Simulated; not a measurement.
## What moves the field gradients of ZrO2?

Cell of run 1: an entry of the Crystallography Open Database (COD), taken as it stands.

```
Zr O
1.0
     5.26000    0.00000    0.00000
     0.00000    5.06800    0.00000
     0.00000    0.00000    5.07700
Zr O
4 8
Direct
  0.97000 0.73300 0.75000
  0.03000 0.26700 0.25000
  0.47000 0.26700 0.75000
  0.53000 0.73300 0.25000
  0.63900 0.93200 0.89400
  0.36100 0.06800 0.39400
  0.13900 0.06800 0.89400
  0.86100 0.93200 0.39400
  0.77100 0.46300 0.00000
  0.22900 0.53700 0.50000
  0.27100 0.53700 0.00000
  0.72900 0.46300 0.50000
```

Atom numbers follow the list; atoms alike are taken as one site, whose name carries the number of the first.

Relaxed positions (PBE, cell held):

```
CELL_PARAMETERS angstrom
5.26000 0.00000 0.00000
0.00000 5.06800 0.00000
0.00000 0.00000 5.07700
ATOMIC_POSITIONS crystal
Zr 0.96898 0.73294 0.75353
Zr 0.03102 0.26706 0.25353
Zr 0.46898 0.26706 0.75353
Zr 0.53102 0.73294 0.25353
O 0.63148 0.92870 0.88941
O 0.36852 0.07130 0.38941
O 0.13148 0.07130 0.88941
O 0.86852 0.92870 0.38941
O 0.76717 0.46096 0.00106
O 0.23283 0.53904 0.50106
O 0.26717 0.53904 0.00106
O 0.73283 0.46096 0.50106
```

All runs are DFT with the program (plane waves and PAW, scalar-relativistic unless spin–orbit coupling is named, Γ-centred meshes, Fermi–Dirac smearing where given) in this cell.

Run 1: PBE, atoms as given; 420 eV, 4×5×5 k-points, smearing 0.02 eV.
Run 2: PBE, atoms relaxed; 420 eV, 4×5×5 k-points, smearing 0.02 eV.
Run 3: r2SCAN, at the relaxed atoms; 500 eV, 4×5×5 k-points, smearing 0.02 eV.
Run 4: LDA, at the relaxed atoms; 420 eV, 4×5×5 k-points, smearing 0.02 eV.

Q: What does each run give, and what moves the gradients most?

A: 

| run | Zr V_zz (η) | O5 V_zz (η) | O9 V_zz (η) |
| --- | --- | --- | --- |
| 1 | -4.35 (0.88) | -2.35 (0.61) | 2.00 (0.13) |
| 2 | 4.42 (0.82) | -2.53 (0.65) | 2.09 (0.23) |
| 3 | 4.49 (0.82) | -2.62 (0.66) | 2.22 (0.22) |
| 4 | 4.50 (0.82) | -2.31 (0.82) | 2.11 (0.20) |

V_zz in 10²¹ V/m². Against run 1, the gradient tensors on these sites move by at most 1.49 in run 2 (Zr), 1.48 in run 3 (Zr), 1.48 in run 4 (Zr). Taken one at a time, the positions of the atoms (as given or relaxed) move the tensors on these sites by up to 1.49 (largest principal value of the change, on Zr), the functional (between the two that differ most) by 0.33 (O5). On some sites the largest principal value moves to another axis from run to run, and the sign of V_zz can flip with it.

Without spin–orbit coupling (the program notes it for Zr) the gradients can shift by some per cent, and by up to a factor of two, as the program warns. The cell isn't the equilibrium one in runs 1, 2, 4 (calculated pressure 6, 6, -7 GPa), and the entry's cell may itself be off.

Run times: 4 timed runs behind this (inputs of 12 atoms) needed 32 s to 1.7 min of wall time each, on one thread of Arm Neoverse V1. Launch command: `dft run input.yaml --threads 1 --pin off --max-ram 2560MiB --backend cpu --events-out ev --progress --plain --runs-dir out`. The hosts were shared with other jobs. The program was a development build.
